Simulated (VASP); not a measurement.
The system is TaRu.

```xyz
2
Lattice="3.0530 0.0000 0.0000 0.0000 3.0530 0.0000 0.0000 0.0000 3.3890" Properties=species:S:1:pos:R:3 pbc="T T T"
Ta    1.5265    1.5265    1.6945
Ru    0.0000    0.0000    0.0000
```

* Program: VASP 6.6.1
* Task: relaxation of cell and atoms
* Functional: PBEsol
* Potentials or basis: VASP PAW PBE potentials, release 64 (Ta_pv, Ru_pv)
* Cutoff: 600 eV
* k mesh: 8 × 8 × 8
* Occupations: fermi-dirac, width 0.05 eV
* Spin: no spin polarisation

At the start: pressure -5.1 GPa; volume 15.79 Å³/atom.

Question: Where does the relaxation end?

Answer: Over 5 steps the energy falls by 5.2 meV/atom and the volume is 15.50 Å³/atom (-1.9 %); space group P4/mmm (No. 123, to 0.05 Å).

The path:
| step | energy change (eV) | largest force (eV/Å) | pressure (GPa) | volume (Å³) |
| --- | --- | --- | --- | --- |
| 1 | 0.0000 | 0.0000 | -5.07 | 31.59 |
| 2 | 0.0714 | 0.0000 | 16.76 | 29.36 |
| 3 | -0.0100 | 0.0000 | -0.05 | 30.99 |
| 4 | -0.0100 | 0.0000 | 0.07 | 30.98 |
| 5 | -0.0104 | 0.0000 | 0.00 | 30.99 |

Final structure:
```
Ta Ru
1.0
     3.02714    0.00000    0.00000
     0.00000    3.02714    0.00000
     0.00000    0.00000    3.38212
Ta Ru
1 1
Cartesian
  1.5136 1.5136 1.6911
  3.0271 0.0000 0.0000
```

Caveat: the PAW data sets were made with another functional, which shifts forces and pressure a little.

Cost: the PBEsol cell relaxation behind this (2 atoms in its input) took 47 s of wall time on one MPI rank of Intel Xeon 6975P-C (Granite Rapids). The command was `mpirun -np 1 vasp_std > vasp.out`. The host was shared, so the time is rough.
